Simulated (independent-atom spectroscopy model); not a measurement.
**K₂AgSb: photoelectron survey**

Material: K₂AgSb, density 3.762 g/cm³ (from a cell in the Crystallography Open Database). Peak areas are calculated for a homogeneous solid (computed cross sections, dipole angular factors, TPP-2M paths, tabulated binding energies of the elements, no chemical shifts). The TPP-2M gap parameter is set to 0, which shortens the paths if the solid is an insulator. Listed are full shells bound by more than 14 eV, with kinetic energy above 150 eV and area above 1 % of the strongest (a doublet is listed only if both partners pass the cuts on binding and kinetic energy, and then whole if its stronger partner passes 1 %); Auger lines and the 2s levels of N, O and F are left out, and shallow levels are bands in real solids.

Conditions: photon energy 1486.7 eV, 60° between source and analyser.

Peaks as binding energy (eV) (assignment, relative intensity): 18.3 (K 3p, 6.3), 32.1 (Sb 4d5/2, 16.0), 33.3 (Sb 4d3/2, 11.1), 34.8 (K 3s, 5.1), 58.3 (Ag 4p3/2, 11.9), 63.7 (Ag 4p1/2, 6.1), 95.6 (Sb 4p, 24.5), 97.0 (Ag 4s, 5.6), 153.2 (Sb 4s, 7.1), 294.6 (K 2p3/2, 38.7), 297.3 (K 2p1/2, 19.8), 368.3 (Ag 3d5/2, 73.7), 374.0 (Ag 3d3/2, 50.7), 378.6 (K 2s, 33.8), 528.2 (Sb 3d5/2, 100.0), 537.5 (Sb 3d3/2, 68.7), 573.0 (Ag 3p3/2, 50.1), 603.8 (Ag 3p1/2, 24.3), 719.0 (Ag 3s, 16.6), 766.4 (Sb 3p3/2, 50.6), 812.7 (Sb 3p1/2, 23.3), 940.0 (Sb 3s, 14.7).

Q: How do the shares of the listed intensity compare with the atomic fractions?

A: Sb: 48.0 % of the intensity, 25.0 % of the atoms; Ag: 36.3 % of the intensity, 25.0 % of the atoms; K: 15.7 % of the intensity, 50.0 % of the atoms. Subshell cross sections and mean free paths differ from peak to peak.
